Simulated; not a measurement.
MgBr2:

```
Br Mg
1.0
     3.81000    0.00000    0.00000
    -1.90500    3.29956    0.00000
     0.00000    0.00000    6.26000
Br Mg
2 1
Direct
  0.66667 0.33333 0.75000
  0.33333 0.66667 0.25000
  0.00000 0.00000 0.00000
```

Base run:

```yaml
Program: an electronic-structure code
Functional: LDA
Potentials_or_basis: built-in PAW
Cutoff: 420 eV
Density_cutoff: 1680 eV
k_mesh: 12 × 12 × 4
Occupations: fixed
Spin: no spin polarisation
```

Its results: band gap on the k mesh 3.93 eV, direct; pressure -2.6 GPa; largest force 0.493 eV/Å.

Q: The run is repeated on the same cell with these changes: functional from LDA to r2SCAN; cutoff from 420 eV to 500 eV; density cutoff from 1680 eV to 2000 eV; level from lda to r2scan. What comes out?

A: Band gap on the k mesh 5.11 eV, direct; pressure -0.3 GPa; largest force 0.437 eV/Å.

Caveats: the cell's inner coordinates are idealised or old, which leaves forces on the atoms; the PAW data sets come from PBE, with cores solved anew for the run's functional, which leaves a small shift of forces and pressure.

Not every run made on this cell is shown here.

Wall time of the runs with 3 atoms in the input: LDA band structure, 1.8 s; r2SCAN band structure, 4.2 s. They ran on 2 threads of AMD EPYC 7R13 (Zen 3). The times give a sense of scale, and aren't a controlled comparison. The hosts were shared, and the program was a development build.
